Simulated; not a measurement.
The system is MnH2O2 (Pyrochroite).

```
Mn O H
1.0
     3.25000    0.00000    0.00000
    -1.62500    2.81458    0.00000
     0.00000    0.00000    4.48000
Mn O H
1 2 2
Direct
  0.00000 0.00000 0.00000
  0.66667 0.33333 0.77400
  0.33333 0.66667 0.22600
  0.66667 0.33333 0.55400
  0.33333 0.66667 0.44600
```

Base run:

* Program: an electronic-structure code
* Functional: PBE
* Potentials or basis: built-in PAW
* Cutoff: 420 eV (not typed: the program's choice for these potentials)
* k mesh: 8 × 8 × 5
* Occupations: fermi-dirac, width 0.05 eV
* Spin: collinear spin, ferromagnetic start
* Starting moments: [1.0, 0.0, 0.0, 0.0, 0.0] μB
* Fixed moment: 1 μB

Its results: pressure -7.4 GPa; site moments Mn +0.89; O -0.01; H +0.00 μB; largest force 0.508 eV/Å.

Q: The run is repeated on the same cell with these changes: fixed moment from 1 μB to 3 μB; moments at the start from [1.0, 0.0, 0.0, 0.0, 0.0] to [3.0, 0.0, 0.0, 0.0, 0.0]. What comes out?

A: Pressure -2.3 GPa; site moments Mn +2.64; O +0.01; H +0.00 μB; largest force 0.393 eV/Å.

Caveats: the total moment is fixed, so each spin has its own Fermi level; a cell with one magnetic atom can't hold antiferromagnetic order, which such compounds often take; the thresholds are loose for stress.

Timing: of two timed runs behind this (PBE single point; inputs of 5 atoms), the shorter took 3.9 s of wall time and the longer 15 s, on 2 threads of Intel Xeon Platinum 8259CL (Skylake/Cascade Lake). The hosts were shared, so the times are rough. The program was a development build.
